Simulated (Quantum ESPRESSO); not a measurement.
Runs of Quantum ESPRESSO 7.5 on Mg2Ge. The structure is cubic, space group Fm-3m (No. 225). The conventional cell has a = 6.378 Å, b = 6.378 Å, c = 6.378 Å, α = 90.00°, β = 90.00°, γ = 90.00°. Ge (site symmetry m-3m) is surrounded by 8 Mg at 2.76 Å. Mg (site symmetry -43m) is surrounded by 4 Ge at 2.76 Å. 

```tsv
task	level	potentials or basis	k mesh	form of the LDA correlation	mesh quality	gap on the mesh (eV)	pressure (GPa)
phonons	LDA	GBRV 1.5 LDA	2 × 2 × 2	PZ81	coarse	-	-2.4
dielectric tensor	LDA	GBRV 1.5 LDA	4 × 4 × 4	PZ81	coarse	0.10	(a)
dielectric tensor	LDA	GBRV 1.5 LDA	4 × 4 × 4, shifted	PZ81	not flagged	-	-2.4
dielectric tensor	PBEsol	GBRV 1.5 PBEsol	4 × 4 × 4, shifted	-	not flagged	-	-0.5
dielectric tensor	LDA	GBRV 1.5 LDA	10 × 10 × 10	PZ81	not flagged	0.14	-2.4
```

Alike in all rows: no spin polarisation; cell as given; cutoff (eV) 612; smearing fermi-dirac 0.05 eV.

Problem. Fill in the values left out.

Solution. (a) -2.6.

Caveats: some runs use coarse meshes; the gap on the mesh is small and may close between mesh points, in which case fixed occupations spoil the response (some runs); the mesh is thin for the phonons of a metal (some runs); the gap is small at this level, which inflates the dielectric constant (some runs); on a mesh that holds Γ this program's dielectric tensor can be off by some percent beyond the error of the mesh (some runs).

A k mesh can miss the band edges, and the runs leave out spin-orbit coupling on Ge.

Runs at the PBE level aren't shown here.

Run times: 5 timed runs behind this took 84 s to 5.7 min of wall time each (median 3.3 min), on one thread of AMD EPYC 7R43 (Zen 3) or Intel Xeon 6975P-C (Granite Rapids). For example: LDA phonon run, 1.9 min. The hosts were shared with other jobs, which can slow a run.
